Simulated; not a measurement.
In: the effect of target pressure

Crystal: In.

```
In
1.0
    -1.62547    1.62547    2.47370
     1.62547   -1.62547    2.47370
     1.62547    1.62547   -2.47370
In
1
Direct
  0.00000 0.00000 0.00000
```

Alike in all runs:

- Program: an electronic-structure code
- Task: relaxation of cell and atoms
- Functional: r2SCAN
- Potentials or basis: built-in PAW
- Cutoff: 500 eV (not typed: the program's choice for these potentials)
- k mesh: 11 × 11 × 11
- Occupations: fermi-dirac, width 0.05 eV
- Spin: no spin polarisation

Each run relaxes the cell or the atoms first.

| target pressure | relaxed volume (Å³/atom) |
| --- | --- |
| 0 GPa | 26.25 |
| 2 GPa | 25.18 |
| 5 GPa | ? |
| 10 GPa | 22.43 |
| 20 GPa | 20.44 |
| 30 GPa | 19.13 |

Problem. What does the run with target pressure 5 GPa give?

Solution. Relaxed volume 23.94 Å³/atom.

Worked out: In Murnaghan's law V^(-B') rises as a straight line in P. The other rows fit best with B' = 4.3, V0 = 26.24 Å³/atom and B0 = 45 GPa, which gives 23.95 Å³/atom at 5 GPa, against the run's 23.94.

Caveats: the plane-wave basis is chosen anew once the cell has moved, so the energies of steps on either side of that aren't comparable; the PAW data sets come from PBE, with cores solved anew for the run's functional, which leaves a small shift of forces and pressure; the volume moved by over 15 % (some runs).

Runs at the PBE level aren't shown here.

Cost: 6 timed runs behind this (r2SCAN cell relaxation) needed 26 to 48 s of wall time each (median 36 s), on 2 threads of Arm Neoverse N1. Launch command: `dft run input.yaml --threads 2 --pin off --max-ram 5632MiB --backend cpu --events-out ev --progress --plain --runs-dir out`. The hosts were shared, and the program was a development build.
